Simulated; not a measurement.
# TiNi (Pm-3m): equation of state

How stiff is TiNi in PBE, and what volume does it want? The cell is scaled to several volumes.

Everything below comes from runs of the program. Logs are shortened: lines on timing, memory, paths and dates and some standing lists are left out, and cuts for length are marked.

**1. The structure**

It takes space group Pm-3m (No. 221, cubic). The conventional cell has a = 2.988 Å, b = 2.988 Å, c = 2.988 Å, α = 90.00°, β = 90.00°, γ = 90.00°. Ni (site symmetry m-3m) is surrounded by 8 Ti at 2.59 Å. Ti (site symmetry m-3m) is surrounded by 8 Ni at 2.59 Å.

The cell comes from a database or a generator and needn't be the stable form of this composition.

**2. Equation of state, PBE, collinear spin, ferromagnetic start**

Potentials or basis: all-electron LAPW, scalar-relativistic.

This step only gathers the single runs of the series.

Results:

| Property | Result |
| --- | --- |
| Equilibrium volume | 13.64 Å³/atom |
| Bulk modulus | 159 GPa |
| Pressure derivative of the bulk modulus | 4.2 |

Energy against volume, from the lowest point:
| volume (Å³/atom) | energy (meV/atom) |
| --- | --- |
| 12.539 | 51.23 |
| 12.806 | 28.36 |
| 13.073 | 12.65 |
| 13.340 | 3.41 |
| 13.606 | 0.00 |
| 13.873 | 1.85 |
| 14.140 | 8.45 |

Caveat: the starting moments weren't kept.

Cost: the PBE equation of state behind this (2 atoms in its input) took 2.2 min on 2 threads of Arm Neoverse V1. The host was shared, so the time is rough. The program was a development build.
